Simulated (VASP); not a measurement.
# MgCdTe2 (Pm) in VASP: a series of runs, part 2 of 2

VASP 6.6.1. The steps go on from the part before.

## 3. Single point, PBE (mode 4 frozen in at +0.000 Å, equal normal strain along x, y and z -0.0125)

Contents of INCAR:

```
SYSTEM = MgCdTe2
PREC = Accurate
ENCUT = 520
EDIFF = 1E-7
ISMEAR = 0
SIGMA = 0.05
LREAL = .False.
LASPH = .True.
NELM = 80
ALGO = Normal
ISIF = 2
LWAVE = .False.
LCHARG = .False.
GGA = PE
NBANDS = 21
```

Contents of KPOINTS:

```
Automatic mesh
0
Gamma
  6 6 4
  0 0 0
```

Contents of POSCAR:

```
MgCdTe2
1.0
    4.5911388921      0.0000000000      0.0000000000
    0.0000000000      4.5911388921      0.0000000000
    0.0000000000      0.0000000000      6.4563528315
Mg Cd Te
1 1 2
Direct
    0.5000000000      0.5000000000      0.5000000000
    0.0000000000      0.0000000000      0.0000000000
    0.0000000000      0.5000000000      0.2560865045
    0.5000000000      0.0000000000      0.7439134955
```

Potentials or basis: VASP PAW PBE potentials, release 64 (Mg, Cd, Te).

The run is started by

```bash
cat potpaw_PBE.64/Mg/POTCAR potpaw_PBE.64/Cd/POTCAR potpaw_PBE.64/Te/POTCAR > POTCAR
mpirun -np 1 vasp_std > vasp.out
```

OUTCAR:

```text
SYSTEM = MgCdTe2
   PREC = Accurate
   ENCUT = 520
   EDIFF = 1E-7
   ISMEAR = 0
   LREAL = .False.
   LASPH = .True.
   NELM = 80
   ISIF = 2
   GGA = PE

 ion  position               nearest neighbor table
   1  0.500  0.500  0.500-   3 2.78   4 2.78   4 2.78   3 2.78
   2  0.000  0.000  0.000-   3 2.83   4 2.83   3 2.83   4 2.83
   3  0.000  0.500  0.256-   1 2.78   1 2.78   2 2.83   2 2.83
   4  0.500  0.000  0.744-   1 2.78   1 2.78   2 2.83   2 2.83

  LATTYP: Found a simple tetragonal cell.
 ALAT       =     4.5911388921
 C/A-ratio  =     1.4062638886

  Lattice vectors:

 A1 = (   4.5911388921,   0.0000000000,   0.0000000000)
 A2 = (   0.0000000000,   4.5911388921,   0.0000000000)
 A3 = (   0.0000000000,   0.0000000000,   6.4563528315)

Analysis of symmetry for initial positions (statically):
=====================================================================
 Subroutine PRICEL returns:
 Original cell was already a primitive cell.

 Routine SETGRP: Setting up the symmetry group for a
 simple tetragonal supercell.

 Subroutine GETGRP returns: Found  8 space group operations
[... 170 lines left out ...]

 E-fermi :   2.3386     XC(G=0):  -8.1998

 val. band max:        2.0667164587   @ k =   0.0000   0.0000   0.0000
 cond. band min:       3.5704461177   @ k =   0.0000   0.0000   0.0000
 fundamental gap:      1.5037296590
 Fermi energy:         2.3386301675

 k-point     1 :       0.0000    0.0000    0.0000
  band No.  band energies     occupation
      1      -8.5791      2.00000
      2      -7.9483      2.00000
      3      -5.8048      2.00000
      4      -5.8048      2.00000
      5      -5.6850      2.00000
      6      -5.6195      2.00000
[... 565 lines left out ...]
     20       9.1887      0.00000
     21       9.3602      0.00000

 [... further k-points ...]

------------------------ aborting loop because EDIFF is reached ----------------------------------------

  FORCE on cell =-STRESS in cart. coord.  units (eV):
  Direction    XX          YY          ZZ          XY          YZ          ZX
  --------------------------------------------------------------------------------------
  -------------------------------------------------------------------------------------
  Total        1.2637875      1.2637875      1.2465130      0.0000000      0.0000000      0.0000000
  in kB       14.8784096     14.8784096     14.6750392      0.0000000      0.0000000      0.0000000
  external PRESSURE =      14.8106194 kB  Pullay stress =       0.0000000 kB

 VOLUME and BASIS-vectors are now :
 -----------------------------------------------------------------------------
  energy-cutoff  :      520.00
  volume of cell :      136.09
      direct lattice vectors                 reciprocal lattice vectors
     4.591138892  0.000000000  0.000000000     0.217810880  0.000000000  0.000000000
     0.000000000  4.591138892  0.000000000     0.000000000  0.217810880  0.000000000
     0.000000000  0.000000000  6.456352832     0.000000000  0.000000000  0.154886207

 POSITION                                       TOTAL-FORCE (eV/Angst)
 -----------------------------------------------------------------------------------
      2.29557      2.29557      3.22818        -0.000000      0.000000     -0.000000
      0.00000      0.00000      0.00000        -0.000000      0.000000     -0.000000
      0.00000      2.29557      1.65338        -0.000000      0.000000      0.040410
      2.29557      0.00000      4.80297         0.000000     -0.000000     -0.040410
 -----------------------------------------------------------------------------------
    total drift:                                0.000000     -0.000000      0.000000

  FREE ENERGIE OF THE ION-ELECTRON SYSTEM (eV)
  ---------------------------------------------------
  free  energy   TOTEN  =       -11.1799263486 eV

  energy  without entropy=      -11.1799263486  energy(sigma->0) =      -11.17992635
```

stdout:

```text
POSCAR found type information on POSCAR MgCdTe
 POSCAR found :  3 types and       4 ions
 scaLAPACK will be used
 LDA part: xc-table for (Slater+PW92), standard interpolation
 POSCAR, INCAR and KPOINTS ok, starting setup
 FFT: planning ... GRIDC
 FFT: planning ... GRID_SOFT
 FFT: planning ... GRID
 WAVECAR not read
 entering main loop
```

It took 33 s on 1 thread of Intel Xeon 6975P-C (Granite Rapids), shared host; peak memory 0.29 GiB.

Results:

- Free energy: -11.1799 eV
- Pressure: 1.5 GPa
- Largest force: 0.040 eV/Å
- Band gap on the k mesh: 1.50 eV, direct

Forces in eV/Å, atoms in the order of the input:
```
Mg   0.000  0.000  0.000
Cd   0.000  0.000  0.000
Te   0.000  0.000  0.040
Te   0.000  0.000 -0.040
```

Caveat: spin-orbit coupling is left out, which moves the levels of the heavy elements.

## 4. Single point, PBE (mode 4 frozen in at -0.214 Å, equal normal strain along x, y and z +0.0250)

Contents of INCAR:

```
SYSTEM = MgCdTe2
  ALGO = Fast
  EDIFF = 1E-6
  ENCUT = 520
  GGA = PE
  ISIF = 2
  ISMEAR = 0
  LASPH = .True.
  LCHARG = .False.
  LREAL = .False.
  LWAVE = .False.
  NBANDS = 21
  NELM = 100
  PREC = Accurate
  SIGMA = 0.05
```

Contents of KPOINTS:

```
k-points
0
Gamma
  6 6 4
  0 0 0
```

Contents of POSCAR:

```
MgCdTe2
1.0
    4.7654859387      0.0000000000      0.0000000000
    0.0000000000      4.7654859387      0.0000000000
    0.0000000000      0.0000000000      6.7015307871
Mg Cd Te
1 1 2
Direct
    0.4539711159      0.5000000000      0.5000000000
    0.0341348973      0.0000000000      0.0000000000
   -0.0428794174      0.5000000000      0.2560865045
    0.5215744932      0.0000000000      0.7439134955
```

The run is started by

```bash
cat potpaw_PBE.64/Mg/POTCAR potpaw_PBE.64/Cd/POTCAR potpaw_PBE.64/Te/POTCAR > POTCAR
mpirun -np 1 vasp_std > vasp.out
```

It took 61 s on 1 thread of Intel Xeon 6975P-C (Granite Rapids), shared host; peak memory 0.37 GiB.

The run converged. Its results:

| Quantity | Value |
| --- | --- |
| Free energy | -11.0749 eV |
| Pressure | -2.3 GPa |
| Largest force | 0.273 eV/Å |
| Band gap on the k mesh | 1.06 eV, direct |

Forces on the atoms (eV/Å):
```
Mg   0.067  0.000  0.044
Cd  -0.137  0.000  0.072
Te   0.262  0.000 -0.076
Te  -0.192  0.000 -0.041
```

Stress tensor (GPa, compression positive):
```
-2.26  0.00  0.02
 0.00 -2.42  0.00
 0.02  0.00 -2.23
```

Levels at points of the mesh, in eV from the valence-band top:
| k point | band 11 | band 12 | band 13 | band 14 | band 15 | band 16 |
| --- | --- | --- | --- | --- | --- | --- |
| (0.00, 0.00, 0.00) | -0.11 | -0.05 | 0.00 | 1.06 | 2.87 | 3.09 |
| (0.50, 0.00, 0.00) | -1.43 | -0.65 | -0.41 | 3.01 | 3.74 | 5.12 |
| (0.00, 0.50, 0.00) | -1.54 | -0.69 | -0.48 | 3.05 | 3.67 | 5.13 |
| (0.50, 0.50, 0.00) | -1.27 | -1.24 | -1.23 | 2.34 | 2.84 | 2.89 |
| (0.00, 0.00, 0.50) | -0.88 | -0.64 | -0.59 | 2.81 | 3.36 | 3.65 |
| (0.50, 0.00, 0.50) | -0.60 | -0.47 | -0.37 | 1.81 | 2.74 | 5.06 |
| (0.00, 0.50, 0.50) | -0.53 | -0.48 | -0.39 | 1.80 | 2.70 | 4.95 |
| (0.50, 0.50, 0.50) | -1.70 | -1.48 | -1.46 | 3.76 | 4.28 | 4.74 |

Caveat: spin-orbit coupling is left out, which moves the levels of the heavy elements.

## 5. The runs side by side

| cell | gap on the mesh (eV) | pressure (GPa) | largest force (eV/Å) |
| --- | --- | --- | --- |
| mode 4 frozen in at -0.428 Å, equal normal strain along x, y and z +0.0250 | 0.87 | -2.7 | 0.61 |
| mode 4 frozen in at +0.000 Å, equal normal strain along x, y and z -0.0125 | 1.50 | 1.5 | 0.04 |
| mode 4 frozen in at -0.214 Å, equal normal strain along x, y and z +0.0250 | 1.06 | -2.3 | 0.27 |

Alike in all rows: task single point; level PBE; potentials or basis VASP PAW PBE potentials, release 64 (Mg, Cd, Te); no spin polarisation; k mesh 6 × 6 × 4; cutoff (eV) 520; smearing gaussian 0.05 eV.

Caveats: spin-orbit coupling is left out, which moves the levels of the heavy elements.

Total energies depend on the potentials used, so only differences within one code and one set of settings carry meaning.
